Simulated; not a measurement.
# Sb2Ru under strain

Computed with DFT PBEsol, scalar-relativistic, plane waves, PAW. Settings: 420 eV cutoff, 6×6×12 k-mesh, Gaussian smearing of 0.10 eV, no spin polarisation.

Reference structure (relaxed):

```
CELL_PARAMETERS angstrom
5.95745 0.00000 0.00000
0.00000 6.66416 0.00000
0.00000 0.00000 3.17552
ATOMIC_POSITIONS crystal
Sb 0.18212 0.35733 0.00000
Sb 0.81788 0.64267 0.00000
Sb 0.68212 0.14267 0.50000
Sb 0.31788 0.85733 0.50000
Ru 0.00000 0.00000 0.00000
Ru 0.50000 0.50000 0.50000
```

Deformation: all cell vectors scaled alike, the atoms relaxed, all within the symmetry that the strain leaves. Energies are extrapolated to zero smearing.

```csv
strain (%),ΔE (meV/atom),a (Å),b (Å),c (Å)
-6.0,358.9,5.600,6.264,2.985
-4.0,147.1,5.719,6.398,3.049
-2.0,33.9,5.838,6.531,3.112
+0.0,0.0,5.957,6.664,3.176
+2.0,29.0,6.077,6.797,3.239
+4.0,107.5,6.196,6.931,3.303
+6.0,224.0,6.315,7.064,3.366
```

Question: What stiffness (1/V) d²E/dε² at zero strain does a cubic fit over all points give?

Answer: A cubic fit gives (1/V) d²E/dε² = 1237 GPa at zero strain (nine times the bulk modulus at fixed shape).

Cost: 7 runs of about 17 core-minutes in all, on Arm Neoverse V2 (shared hosts).